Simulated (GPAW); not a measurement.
SiO2:

```
CELL_PARAMETERS angstrom
-2.47729 2.47729 3.65567
2.47729 -2.47729 3.65567
2.47729 2.47729 -3.65567
ATOMIC_POSITIONS crystal
Si 0.75000 0.25000 0.50000
Si 0.00000 0.00000 0.00000
O 0.87500 0.02821 0.65321
O 0.77821 0.12500 0.15321
O 0.97179 0.62500 0.84679
O 0.37500 0.22179 0.34679
```

The cell comes from a database or a generator and needn't be the stable form of this composition.

Program: GPAW 26.7.0. Alike in all runs: no spin polarisation; cell as given; smearing fermi-dirac 0.05 eV.

Question: Order these runs on this cell by their band gap on the k mesh, lowest first.
A. level LDA; potentials or basis the program's PAW data sets (release 1.2.1) made for this functional, pw; k mesh 6 × 6 × 6; cutoff (eV) 600; maxiter 120; convergence default
B. level TB-mBJ; potentials or basis GPAW PAW data sets for LDA (gpaw-data 1.2.1), pw; k mesh 6 × 6 × 6; cutoff (eV) 800; maxiter 150
C. level r2SCAN; potentials or basis GPAW PAW data sets (gpaw-data 1.2.1), pw; k mesh 5 × 5 × 5; cutoff (eV) 800; maxiter 150; band path GXYSGZS1NPY1Z,XP; band points 60

Answer: A (5.73 eV), C (6.60 eV), B (9.22 eV).

Caveats: a model potential gives levels but no total energy (some runs).

A k mesh can miss the band edges, odd and even meshes differently.

Wall time of the runs with 6 atoms in the input: LDA single point, 68 s; r2SCAN band structure, 13 min; TB-mBJ single point, 14 min. They ran on one thread of Arm Neoverse V1. The times give a sense of scale, and aren't a controlled comparison. The hosts were shared with other jobs, which can slow a run.
